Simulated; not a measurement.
## SiOs: from a migration barrier to a jump rate

The calculation used DFT PBE, scalar-relativistic, plane waves, PAW. The runs took a 420 eV cutoff, a Γ-centred 4×4×4 mesh and Gaussian smearing (0.05 eV). Spin–orbit coupling is left out, which matters for the heavy elements here. No spin polarisation.

In a supercell of 16 sites an atom of Si jumps into a neighbouring Si vacancy, a = 2.98 Å from site to site in the perfect crystal, in a neutral cell. A nudged elastic band with 3 inner images puts the highest image 0.870 eV above the start and 0.870 eV above the end. Take it as the barrier; the order of the saddle wasn't checked, and the cell is small.

Q: With an assumed attempt frequency of 10¹³ s⁻¹, how often does the jump happen, and how fast does the vacancy diffuse?

A: Transition-state theory gives Γ = ν exp(−E/k_BT), and one such jump direction contributes Γa²/6 to the vacancy's diffusion coefficient averaged over directions:

```
T (K) E/k_BT      Γ (1/s)  Γa²/6 (cm²/s)
  300    33.7  2.4 × 10^-2   3.6 × 10^-18
  600    16.8   4.9 × 10^5   7.3 × 10^-11
 1000    10.1   4.1 × 10^8    6.1 × 10^-8
 1500     6.7  1.2 × 10^10    1.8 × 10^-6
```

The rate reaches one jump a second at T = E/(k_B ln 10¹³) = 337 K. The number of equivalent jumps multiplies D if they link up through the crystal; a hop between two sites alone gives no long-range diffusion, which then waits on a higher barrier. In either case the atoms' own diffusion carries the vacancy concentration and a correlation factor besides. Rows above the melting point are formal, and so are rows where E/k_BT falls under about 3, since the theory needs rare jumps.

Q: How much does an error of 0.1 eV in the barrier matter?

A: It multiplies the rate by exp(0.1 eV/k_BT): 48 at 300 K and 3.2 at 1000 K, more than the usual doubt about ν at low temperature.

Cost: 1 run of about 25 core-minutes, on Arm Neoverse V1 (shared hosts).